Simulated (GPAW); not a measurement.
# InAs (P6_3mc) in GPAW: settings compared

The runs below take InAs through electron localisation function, single point, with r2SCAN, BLYP, PBE.

All numbers are computed with GPAW 26.7.0; they aren't measurements. Logs are shortened: lines on timing, memory, paths and dates and some standing lists are left out, and cuts for length are marked. The log counts tension as positive stress, the text compression.

### 1 The structure

It takes space group P6_3mc (No. 186, hexagonal). Conventional cell: a = 4.311 Å, b = 4.311 Å, c = 7.089 Å, α = 90.00°, β = 90.00°, γ = 120.00°. In (site symmetry 3m) is surrounded by 4 As at 2.64 to 2.65 Å. Around As (site symmetry 3m) lie 4 In at 2.64 to 2.65 Å.

Measurements of this composition are mostly on another form, of space group No. 216.

### 2 Electron localisation function, r2SCAN

run.py

```python
from ase.dft.bandgap import bandgap
from ase.io import read, write
from ase.units import Bohr, GPa
from gpaw import GPAW, PW
from gpaw.elf import elf_from_dft_calculation

atoms = read('InAs.xyz')

calc = GPAW(mode=PW(510),
            xc='MGGA_X_R2SCAN+MGGA_C_R2SCAN',
            kpts={'size': (3, 3, 2), 'gamma': True},
            occupations={'name': 'fermi-dirac', 'width': 0.01},
            nbands=31,
            convergence={'density': 1e-05, 'energy': 1e-05},
            eigensolver={'name': 'davidson', 'niter': 4},
            random=True,
            maxiter=150,
            txt='gpaw.txt')
atoms.calc = calc
energy = atoms.get_potential_energy()
forces = atoms.get_forces()
stress = atoms.get_stress()
calc.write('gs.gpw')
write('result.traj', atoms)
print(f'Energy: {energy:.6f} eV')
print('Forces (eV/A):')
print(forces.round(4))
print('Stress (GPa):', (stress / GPa).round(3))
print('Fermi level:', round(calc.get_fermi_level(), 4), 'eV')
print(f'Gap: {bandgap(calc)[0]:.4f} eV, direct: {bandgap(calc, direct=True)[0]:.4f} eV')

# fields on the real-space grid
write('density.cube', atoms, data=calc.get_pseudo_density() * Bohr**3)
write('potential.cube', atoms, data=calc.get_electrostatic_potential())
write('elf.cube', atoms, data=elf_from_dft_calculation(calc).data)
```

InAs.xyz

```xyz
4
Lattice="4.3113997005 0.0000000000 0.0000000000 -2.1556998503 3.7337816665 0.0000000000 0.0000000000 0.0000000000 7.0887855800" Properties=species:S:1:pos:R:3 pbc="T T T"
In    -0.0000000002      2.4891877778      0.0041691984
In     2.1556998504      1.2445938887      3.5485619884
As    -0.0000000002      2.4891877778      2.6576697869
As     2.1556998504      1.2445938887      6.2020625769
```

Potentials or basis: GPAW PAW data sets (gpaw-data 1.2.1), pw.

Run with:

```sh
> OMP_NUM_THREADS=1 python run.py
```

gpaw.txt:

```text
__  _  _
 | _ |_)|_||  |
 |__||  | ||/\| - 26.7.0

Input parameters:
  mode=PW(ecut=510.0),
  convergence={'density': 1e-05, 'energy': 1e-05},
  eigensolver=Davidson(niter=4),
  kpts=MonkhorstPack(size=(3, 3, 2), gamma=True),
  maxiter=150,
  nbands=31,
  occupations=Occupations(name='fermi-dirac', width=0.01),
  random=True,
  xc=XC(name='MGGA_X_R2SCAN+MGGA_C_R2SCAN')
Initializing wave functions with random numbers

            As

        As  In

        In

Atoms  # Å, Bohr magnetons
|   | symbol |         x |        y |        z |    initial magnetic moments |
|---|--------|-----------|----------|----------|-----------------------------|
| 0 |     In | -0.000000 | 2.489188 | 0.004169 | ( 0.0000,  0.0000,  0.0000) |
| 1 |     In |  2.155700 | 1.244594 | 3.548562 | ( 0.0000,  0.0000,  0.0000) |
| 2 |     As | -0.000000 | 2.489188 | 2.657670 | ( 0.0000,  0.0000,  0.0000) |
| 3 |     As |  2.155700 | 1.244594 | 6.202063 | ( 0.0000,  0.0000,  0.0000) |

Unit cell  # Å
| periodic |         x |        y |        z |  lengths |     angles |
|----------|-----------|----------|----------|----------|------------|
|      yes |  4.311400 | 0.000000 | 0.000000 | 4.311400 |  90.000000 |
|      yes | -2.155700 | 3.733782 | 0.000000 | 4.311400 |  90.000000 |
|      yes |  0.000000 | 0.000000 | 7.088786 | 7.088786 | 120.000000 |

Number of symmetries: 6
Symmetry operations  # r_c * U_cc + t_c -> r_c
|   | kind |            matrix            |
|---|------|------------------------------|
| 0 |  σ   |  1, 1, 0,  0,-1, 0,  0, 0, 1 |
| 1 |  E   |  1, 0, 0,  0, 1, 0,  0, 0, 1 |
| 2 |  C3  |  0, 1, 0, -1,-1, 0,  0, 0, 1 |
| 3 |  σ   |  0,-1, 0, -1, 0, 0,  0, 0, 1 |
| 4 |  σ   | -1, 0, 0,  1, 1, 0,  0, 0, 1 |
| 5 |  C3  | -1,-1, 0,  1, 0, 0,  0, 0, 1 |

BZ-sampling:
  Number of BZ points: 18
  Number of IBZ points: 6

  Monkhorst-Pack size: [3, 3, 2]
  Monkhorst-Pack shift: [0.0, 0.0, 0.25]

K-points  # in reciprocal-cell coordinates
|   |                                coordinates |     weight |
|---|--------------------------------------------|------------|
| 0 | (  0.00000000,   0.00000000,   0.00000000) | 0.05555556 |
| 1 | (  0.00000000,   0.00000000,   0.50000000) | 0.05555556 |
| 2 | (  0.33333333,   0.00000000,   0.00000000) | 0.33333333 |
| 3 | (  0.33333333,   0.00000000,   0.50000000) | 0.33333333 |
| 4 | (  0.33333333,   0.33333333,   0.00000000) | 0.11111111 |
| 5 | (  0.33333333,   0.33333333,   0.50000000) | 0.11111111 |

Plane wave coefficients: 3006
Cutoff: 510.0 eV

Spin-components: 1 (collinear spins)
Bands:           31
Projectors:      22
Spin-degeneracy: 2
Datatype:        complex128

Parallelization:
  kpt:    1
  domain: 1
  band:   1

Density:
  Valence electrons: 36.0
  Components: 1
  Grid points: [24 24 40]
  Charge: 0.0  # |e|

Potential:
  Grid points: [24 24 40]

species:
  In:
    name:    Indium
    Z:       49.0
    valence: 13
    core:    36
    charge:  0.0  # [|e|]
    compensation charges:
      type: gauss
      rc: 0.36  # [Å]
      lmax: 2
    cutoffs:
      filter: 2.09  # [Å]
      core: 2.48  # [Å]
    projectors
    | kind |    occ | energy [eV] | rcut [Å] |
    |------|--------|-------------|----------|
    |   5s |  2.000 |      -8.203 |    1.185 |
    |   5p |  1.000 |      -2.521 |    1.244 |
    |   4d | 10.000 |     -18.629 |    1.148 |
    |    s |        |      19.008 |    1.185 |
    |    p |        |      24.691 |    1.244 |
    |    d |        |       8.583 |    1.148 |

    Using partial waves for In as LCAO basis

  As:
    name:    Arsenic
    Z:       33.0
    valence: 5
    core:    28
    charge:  0.0  # [|e|]
    compensation charges:
      type: gauss
      rc: 0.33  # [Å]
      lmax: 2
    cutoffs:
      filter: 1.87  # [Å]
      core: 2.96  # [Å]
    projectors
    | kind |    occ | energy [eV] | rcut [Å] |
    |------|--------|-------------|----------|
    |   4s |  2.000 |     -14.487 |    1.058 |
    |   4p |  3.000 |      -5.196 |    1.058 |
    |    s |        |      12.725 |    1.058 |
    |    p |        |      22.016 |    1.058 |
    |    d |        |       0.000 |    1.058 |

    Using partial waves for As as LCAO basis

Reference energy: -442956.786521  # eV

eigensolver:
  Davidson
  Converge bands: occupied
  niter=4

density mixing:
  MSR1-Mixer
  Pratt-step length: 0.05
  Maximum mixing coefficient: 0.75
  Old densities: 10
  SVD Regularization: 0.005
  Good broyden scale: 1.0
  Trust region scale: 1.0
  Backstep threshold: 4.0
  History deletion threshold: 6.0
  Fourier metric: weight=20.0, sigma=0.015

occupation numbers:
  Fermi-Dirac:
    width: 0.0100  # eV

poisson solver:
  ecut: 4080.0  # eV

xc functional:
  name: MGGA_X_R2SCAN+MGGA_C_R2SCAN with 2 nearest neighbor stencil

convergence criteria:
- Maximum integral of absolute [dens]ity change: 1e-05 electrons / valence electron
- Maximum [total energy] change in last 3 cyles: 1e-05 eV / valence electron
- Maximum integral of absolute [eigenst]ate change: 4e-08 eV^2 / valence electron
maximum number of iterations: 150

SCF iterations
|iter     | |      energy | eigst |  dens |
|---------|-|-------------|-------|-------|
|iter:   1| |  -64.027419 |       |       |
|iter:   2| |  -61.653353 | -1.40 | -1.18 |
|iter:   3| |-740750.039736 | +4.80 | -1.14 |
|iter:   4| |  -73.433931 | +0.26 | +1.65 |
|iter:   5| |  -61.955414 | -1.86 | -0.53 |
|iter:   6| |  -61.412698 | -3.29 | -1.19 |
|iter:   7| |  -61.432672 | -4.36 | -2.01 |
|iter:   8| |  -61.430766 | -5.49 | -2.44 |
|iter:   9| |  -61.430731 | -6.20 | -2.80 |
|iter:  10| |  -61.430659c| -7.76c| -3.08 |
|iter:  11| |  -61.430648c| -8.41c| -3.51 |
|iter:  12| |  -61.430647c| -9.27c| -4.10 |
|iter:  13| |  -61.430647c|-10.72c| -4.97 |
|iter:  14| |  -61.430647c|-11.59c| -5.53c|

Converged in 14 steps
Energy contributions relative to reference atoms: (reference = -442956.786521)

Energy contributions:
  Kinetic:          58.353885
  Coulomb:         -52.722170
  Zero:              0.003066
  External:          0.000000
  Xc:              -67.065373
  Entropy:          -0.000111
  Spinorbit:         0.000000
  ----------------------------
  Free energy:     -61.430703
  Extrapolated:    -61.430647

dipole moment: (-0.000006, -0.000009, -20.033395)  # |e|*Ang

Fermi level: 4.448
Eigenvalues  # (at kpt = [0.000, 0.000, 0.000])
| band index |      eig [eV] | occ [0-2] |
|------------|---------------|-----------|
|          0 |       -10.568 |     2.000 |
|        ... |               |           |
|         10 |        -7.751 |     2.000 |
|         11 |        -6.296 |     2.000 |
|         12 |        -1.414 |     2.000 |
|         13 |         3.345 |     2.000 |
|         14 |         3.345 |     2.000 |
|         15 |         4.265 |     2.000 |
[... 8 lines left out ...]
|         24 |        10.042 |     0.000 |
|         25 |        11.961 |     0.000 |
|        ... |               |           |
|         30 |        14.342 |     0.000 |

Gap: 0.103 eV
Transition (v -> c):
  (s=0, k=0, n=17, [0.00, 0.00, 0.00]) -> (s=0, k=0, n=18, [0.00, 0.00, 0.00])
No difference between direct/indirect transitions

Forces  # eV/Ang
|        x |        y |        z |
|----------|----------|----------|
| -0.00000 |  0.00000 |  0.05451 |  # In   0
|  0.00000 |  0.00000 |  0.05456 |  # In   1
| -0.00000 | -0.00000 | -0.05379 |  # As   2
|  0.00000 |  0.00000 | -0.05376 |  # As   3

Stress tensor  # eV/Ang^3
|         x |         y |         z |
|-----------|-----------|-----------|
| -0.001931 | -0.000000 | -0.000000 |
| -0.000000 | -0.001931 |  0.000000 |
| -0.000000 |  0.000000 |  0.008569 |

# Writing to gs.gpw (mode='')
```

Wall time 59 s (1 thread of Arm Neoverse V2, shared host); peak memory 0.32 GiB.

The run converged, but some of its settings lie outside the range that counts as converged, so its numbers aren't taken as properties of the crystal.

What came out:

- Free energy: -61.4307 eV
- Pressure: -0.3 GPa
- Largest force: 0.055 eV/Å
- Band gap on the k mesh: 0.10 eV, direct

Caveat: the k mesh is coarse (spacing up to 0.56 Å⁻¹), so the values aren't converged; the cutoff is short for stress and forces, so pressures can be off by a GPa or more; the PAW data sets were made with another functional, which shifts forces and pressure a little; spin-orbit coupling is left out, which moves the levels of the heavy elements.

### 3 Single point, BLYP

run.py

```python
from ase import Atoms
from ase.dft.bandgap import bandgap
from ase.io import write
from ase.units import GPa
from gpaw import GPAW, PW, setup_paths

setup_paths.insert(0, '.')

atoms = Atoms(['In', 'In', 'As', 'As'],
              cell=[[4.3113997005, 0.0, 0.0],
                    [-2.1556998503, 3.7337816665, 0.0],
                    [0.0, 0.0, 7.08878558]],
              scaled_positions=[[0.3333333333, 0.6666666667, 0.00058814],
                                [0.6666666667, 0.3333333333, 0.50058814],
                                [0.3333333333, 0.6666666667, 0.37491186],
                                [0.6666666667, 0.3333333333, 0.87491186]],
              pbc=True)

calc = GPAW(mode=PW(450),
            xc='BLYP',
            kpts={'size': (6, 6, 3), 'gamma': True},
            occupations={'name': 'fermi-dirac', 'width': 0.05},
            nbands=31,
            convergence={'density': 1e-05, 'energy': 1e-05},
            eigensolver={'name': 'davidson', 'niter': 2},
            maxiter=80,
            txt='gpaw.txt')
atoms.calc = calc
energy = atoms.get_potential_energy()
forces = atoms.get_forces()
stress = atoms.get_stress()
calc.write('gs.gpw')
write('result.traj', atoms)
print(f'Energy: {energy:.6f} eV')
print('Forces (eV/A):')
print(forces.round(4))
print('Stress (GPa):', (stress / GPa).round(3))
print('Fermi level:', round(calc.get_fermi_level(), 4), 'eV')
print(f'Gap: {bandgap(calc)[0]:.4f} eV, direct: {bandgap(calc, direct=True)[0]:.4f} eV')
```

Potentials or basis: PAW data sets generated in the run's folder for this functional, pw.

Run with:

```sh
> gpaw-setup -f BLYP As In
> OMP_NUM_THREADS=1 python run.py
```

gpaw.txt:

```text
__  _  _
 | _ |_)|_||  |
 |__||  | ||/\| - 26.7.0

Input parameters:
  mode=PW(ecut=450.00000000000006),
  convergence={'density': 1e-05, 'energy': 1e-05},
  eigensolver=Davidson(niter=2),
  kpts=MonkhorstPack(size=(6, 6, 3), gamma=True),
  maxiter=80,
  nbands=31,
  occupations=Occupations(name='fermi-dirac', width=0.05),
  xc=XC(name='BLYP')

Diagonalizing LCAO Hamiltonian
Converting LCAO to pw mode

            As

        As  In

        In

Atoms  # Å, Bohr magnetons
|   | symbol |         x |        y |        z |    initial magnetic moments |
|---|--------|-----------|----------|----------|-----------------------------|
| 0 |     In | -0.000000 | 2.489188 | 0.004169 | ( 0.0000,  0.0000,  0.0000) |
| 1 |     In |  2.155700 | 1.244594 | 3.548562 | ( 0.0000,  0.0000,  0.0000) |
| 2 |     As | -0.000000 | 2.489188 | 2.657670 | ( 0.0000,  0.0000,  0.0000) |
| 3 |     As |  2.155700 | 1.244594 | 6.202063 | ( 0.0000,  0.0000,  0.0000) |

Unit cell  # Å
| periodic |         x |        y |        z |  lengths |     angles |
|----------|-----------|----------|----------|----------|------------|
|      yes |  4.311400 | 0.000000 | 0.000000 | 4.311400 |  90.000000 |
|      yes | -2.155700 | 3.733782 | 0.000000 | 4.311400 |  90.000000 |
|      yes |  0.000000 | 0.000000 | 7.088786 | 7.088786 | 120.000000 |

Number of symmetries: 6
Symmetry operations  # r_c * U_cc + t_c -> r_c
|   | kind |            matrix            |
|---|------|------------------------------|
| 0 |  σ   |  1, 1, 0,  0,-1, 0,  0, 0, 1 |
| 1 |  E   |  1, 0, 0,  0, 1, 0,  0, 0, 1 |
| 2 |  C3  |  0, 1, 0, -1,-1, 0,  0, 0, 1 |
| 3 |  σ   |  0,-1, 0, -1, 0, 0,  0, 0, 1 |
| 4 |  σ   | -1, 0, 0,  1, 1, 0,  0, 0, 1 |
| 5 |  C3  | -1,-1, 0,  1, 0, 0,  0, 0, 1 |

BZ-sampling:
  Number of BZ points: 108
  Number of IBZ points: 17

  Monkhorst-Pack size: [6, 6, 3]
  Monkhorst-Pack shift: [0.08333333333333333, 0.08333333333333333, 0.0]

K-points  # in reciprocal-cell coordinates
|     |                                coordinates |     weight |
|-----|--------------------------------------------|------------|
|   0 | (  0.00000000,   0.00000000,   0.00000000) | 0.00925926 |
|   1 | (  0.00000000,   0.00000000,   0.33333333) | 0.01851852 |
|   2 | (  0.16666667,   0.00000000,  -0.33333333) | 0.05555556 |
|   3 | (  0.16666667,   0.00000000,   0.00000000) | 0.05555556 |
|   4 | (  0.16666667,   0.00000000,   0.33333333) | 0.05555556 |
|   5 | (  0.33333333,  -0.16666667,   0.00000000) | 0.05555556 |
|   6 | (  0.33333333,  -0.16666667,   0.33333333) | 0.11111111 |
|   7 | (  0.33333333,   0.00000000,  -0.33333333) | 0.05555556 |
|   8 | (  0.33333333,   0.00000000,   0.00000000) | 0.05555556 |
|   9 | (  0.33333333,   0.00000000,   0.33333333) | 0.05555556 |
| ... |                                            |            |
|  16 | (  0.50000000,   0.50000000,   0.33333333) | 0.05555556 |

Plane wave coefficients: 2539
Cutoff: 450.00000000000006 eV

Spin-components: 1 (collinear spins)
Bands:           31
Projectors:      22
Spin-degeneracy: 2
Datatype:        complex128

Density:
  Valence electrons: 36.0
  Components: 1
  Grid points: [24 24 35]
  Charge: 0.0  # |e|

Potential:
  Grid points: [24 24 35]

species:
  In:
    name:    Indium
    Z:       49.0
    valence: 13
    core:    36
    charge:  0.0  # [|e|]
    compensation charges:
      type: gauss
      rc: 0.36  # [Å]
      lmax: 2
    cutoffs:
      filter: 2.09  # [Å]
      core: 2.48  # [Å]
    projectors
    | kind |    occ | energy [eV] | rcut [Å] |
    |------|--------|-------------|----------|
    |   5s |  2.000 |      -8.153 |    1.185 |
    |   5p |  1.000 |      -2.464 |    1.244 |
    |   4d | 10.000 |     -18.419 |    1.148 |
    |    s |        |      19.059 |    1.185 |
    |    p |        |      24.748 |    1.244 |
    |    d |        |       8.793 |    1.148 |

    Using partial waves for In as LCAO basis

  As:
    name:    Arsenic
    Z:       33.0
    valence: 5
    core:    28
    charge:  0.0  # [|e|]
    compensation charges:
      type: gauss
      rc: 0.33  # [Å]
      lmax: 2
    cutoffs:
      filter: 1.87  # [Å]
      core: 2.96  # [Å]
    projectors
    | kind |    occ | energy [eV] | rcut [Å] |
    |------|--------|-------------|----------|
    |   4s |  2.000 |     -14.406 |    1.058 |
    |   4p |  3.000 |      -5.067 |    1.058 |
    |    s |        |      12.806 |    1.058 |
    |    p |        |      22.145 |    1.058 |
    |    d |        |       0.000 |    1.058 |

    Using partial waves for As as LCAO basis

Reference energy: -443012.740577  # eV

eigensolver:
  Davidson
  Converge bands: occupied
  niter=2

density mixing:
  MSR1-Mixer
  Pratt-step length: 0.05
  Maximum mixing coefficient: 0.75
  Old densities: 10
  SVD Regularization: 0.005
  Good broyden scale: 1.0
  Trust region scale: 1.0
  Backstep threshold: 4.0
  History deletion threshold: 6.0
  Fourier metric: weight=20.0, sigma=0.015

occupation numbers:
  Fermi-Dirac:
    width: 0.0500  # eV

poisson solver:
  ecut: 3600.0000000000005  # eV

xc functional:
  name: BLYP with 2 nearest neighbor stencil

convergence criteria:
- Maximum integral of absolute [dens]ity change: 1e-05 electrons / valence electron
- Maximum [total energy] change in last 3 cyles: 1e-05 eV / valence electron
- Maximum integral of absolute [eigenst]ate change: 4e-08 eV^2 / valence electron
maximum number of iterations: 80

SCF iterations
|iter     | |      energy | eigst |  dens |
|---------|-|-------------|-------|-------|
|iter:   1| |  -13.622214 | -0.44 |       |
|iter:   2| |  -13.513907 | -2.14 | -1.15 |
|iter:   3| |  -13.086151 | -1.84 | -1.18 |
|iter:   4| |  -13.086621 | -3.39 | -1.83 |
|iter:   5| |  -13.087177 | -3.95 | -2.25 |
|iter:   6| |  -13.087284 | -4.66 | -3.06 |
|iter:   7| |  -13.087301c| -5.42 | -3.55 |
|iter:   8| |  -13.087300c| -6.04 | -3.82 |
|iter:   9| |  -13.087300c| -6.87 | -4.64 |
|iter:  10| |  -13.087300c| -7.53c| -4.92 |
|iter:  11| |  -13.087300c| -7.93c| -5.27c|

Converged in 11 steps
Energy contributions relative to reference atoms: (reference = -443012.740577)

Energy contributions:
  Kinetic:          59.053576
  Coulomb:         -54.380503
  Zero:              0.346872
  External:          0.000000
  Xc:              -18.106373
  Entropy:          -0.001743
  Spinorbit:         0.000000
  ----------------------------
  Free energy:     -13.088171
  Extrapolated:    -13.087300

dipole moment: (-0.000022, 0.000000, -20.276121)  # |e|*Ang

Fermi level: 4.994
Eigenvalues  # (at kpt = [0.000, 0.000, 0.000])
| band index |      eig [eV] | occ [0-2] |
|------------|---------------|-----------|
|          0 |        -9.460 |     2.000 |
|        ... |               |           |
|         11 |        -5.425 |     2.000 |
|         12 |        -0.682 |     2.000 |
|         13 |         3.981 |     2.000 |
|         14 |         3.981 |     2.000 |
|         15 |         4.493 |     2.000 |
|         16 |         4.883 |     1.806 |
[... 8 lines left out ...]
|         25 |        12.320 |     0.000 |
|         26 |        12.585 |     0.000 |
|        ... |               |           |
|         30 |        14.548 |     0.000 |

No gap
No difference between direct/indirect transitions

Forces  # eV/Ang
|        x |       y |        z |
|----------|---------|----------|
| -0.00000 | 0.00000 |  0.02522 |  # In   0
|  0.00000 | 0.00000 |  0.02338 |  # In   1
| -0.00000 | 0.00000 | -0.02432 |  # As   2
|  0.00000 | 0.00000 | -0.02445 |  # As   3

Stress tensor  # eV/Ang^3
|         x |         y |         z |
|-----------|-----------|-----------|
| -0.023000 | -0.000000 |  0.000000 |
| -0.000000 | -0.023000 |  0.000000 |
|  0.000000 |  0.000000 | -0.023388 |

# Writing to gs.gpw (mode='')
```

Wall time 29 s (1 thread of Arm Neoverse V1, shared host); peak memory 0.18 GiB.

Results:

| Property | Result |
| --- | --- |
| Free energy | -13.0882 eV |
| Pressure | 3.7 GPa |
| Largest force | 0.025 eV/Å |
| Band gap on the k mesh | none (metal or under the smearing width) |

Forces on the atoms (eV/Å):
```
In   0.000  0.000  0.025
In   0.000  0.000  0.023
As   0.000  0.000 -0.024
As   0.000  0.000 -0.024
```

Caveat: the cutoff is short for stress and forces, so pressures can be off by a GPa or more; this crystal is a semiconductor, whose small gap the functional closes, so the metal is an error of the method.

(Continued in part 2 of 2.)
